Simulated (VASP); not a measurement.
SrAl4 (Strontium Aluminide):

```
CELL_PARAMETERS angstrom
-2.22120 2.22120 5.54180
2.22120 -2.22120 5.54180
2.22120 2.22120 -5.54180
ATOMIC_POSITIONS crystal
Sr 0.00000 0.00000 0.00000
Al 0.60428 0.60428 0.00000
Al 0.39572 0.39572 0.00000
Al 0.25000 0.75000 0.50000
Al 0.75000 0.25000 0.50000
```

| Item | Value |
| --- | --- |
| Program | VASP 6.6.1 |
| Task | relaxation of cell and atoms |
| Functional | LDA |
| Potentials or basis | VASP PAW LDA potentials, release 64 (Sr_sv, Al) |
| Cutoff | 600 eV |
| k mesh | 7 × 7 × 7 |
| Occupations | fermi-dirac, width 0.05 eV |
| Spin | no spin polarisation |

At the start: pressure -1.4 GPa; volume 21.87 Å³/atom.

Where does the relaxation end?

Over 8 steps the energy falls by 67.8 meV/atom and the volume is 21.16 Å³/atom (-3.3 %); space group I4/mmm (No. 139, to 0.05 Å).

The path:
| step | energy change (eV) | largest force (eV/Å) | pressure (GPa) | volume (Å³) |
| --- | --- | --- | --- | --- |
| 1 | 0.0000 | 2.5249 | -1.43 | 109.37 |
| 2 | -0.3326 | 0.0241 | -0.41 | 106.26 |
| 3 | -0.3326 | 0.0532 | -0.45 | 106.31 |
| 4 | -0.3373 | 0.0212 | 0.16 | 105.37 |
| 5 | -0.3374 | 0.0136 | 0.31 | 105.14 |
| 6 | -0.3388 | 0.0223 | 0.10 | 105.57 |
| 7 | -0.3389 | 0.0258 | 0.01 | 105.75 |
| 8 | -0.3389 | 0.0047 | -0.01 | 105.78 |

Final structure:
```yaml
crystal:
  lattice:
    - [-2.18304, 2.18304, 5.54908]
    - [2.18304, -2.18304, 5.54908]
    - [2.18304, 2.18304, -5.54908]
  atoms:
    - { symbol: Sr, position: [0.00000, 0.00000, 0.00000] }
    - { symbol: Al, position: [0.61586, 0.61586, 0.00000] }
    - { symbol: Al, position: [0.38414, 0.38414, 0.00000] }
    - { symbol: Al, position: [0.25000, 0.75000, 0.50000] }
    - { symbol: Al, position: [0.75000, 0.25000, 0.50000] }
```

Timing: the LDA cell relaxation behind this (5 atoms in its input) took 14 min (wall time) on one MPI rank of Intel Xeon Platinum 8488C (Sapphire Rapids). Command: `mpirun -np 1 vasp_std > vasp.out`. The host was shared with other jobs.
